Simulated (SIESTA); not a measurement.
Crystal: AlRh.

```
CELL_PARAMETERS angstrom
2.97732 0.00000 0.00000
0.00000 2.97732 0.00000
0.00000 0.00000 2.97732
ATOMIC_POSITIONS crystal
Rh 0.50000 0.50000 0.50000
Al 0.00000 0.00000 0.00000
```

The cell comes from a database or a generator and needn't be the stable form of this composition.

| Property | Result |
| --- | --- |
| Program | SIESTA 5.4.2 |
| Task | single point |
| Functional | PBE |
| Potentials or basis | PseudoDojo 0.4 standard (PBE files) |
| Basis | DZP (energy shift 0.003 Ry; two zetas on semicore shells) |
| Grid cutoff | 800 Ry |
| Energy shift | 0.003 Ry |
| k mesh | 9 × 9 × 9 |
| Occupations | fermi-dirac, width 0.05 eV |
| Spin | no spin polarisation |

On this cell: pressure 6.0 GPa; largest force zero by symmetry; band gap on the k mesh none (metal or under the smearing width).

The same run follows on a disturbed copy (atoms moved at random, drawn with an rms of 0.05 Å):

```
CELL_PARAMETERS angstrom
2.97732 0.00000 0.00000
0.00000 2.97732 0.00000
0.00000 0.00000 2.97732
ATOMIC_POSITIONS crystal
Rh 0.52445 0.52278 0.51101
Al 0.99278 0.00639 0.00155
```

Problem. What does the disturbed cell give?

Solution. The energy (extrapolated to zero smearing) moves by +22.5 meV/atom; pressure 7.0 GPa; largest force 0.831 eV/Å; band gap on the k mesh none (metal or under the smearing width).

Forces in eV/Å, atoms in the order of the input:
```
Rh  -0.707 -0.373 -0.220
Al   0.708  0.374  0.219
```

Stress tensor (GPa, compression positive):
```
6.67 0.79 0.44
0.79 7.04 0.24
0.44 0.24 7.16
```

Caveats: the basis of atomic orbitals isn't converged, which shifts pressures, moduli and gaps.

Of two timed runs behind this (PBE single point; inputs of 2 atoms), the shorter took 2.4 min of wall time and the longer 2.7 min, on one thread of Arm Neoverse V1. Launch command: `siesta < AlRh.fdf > AlRh.out 2>&1`. The hosts were shared, so the times are rough.
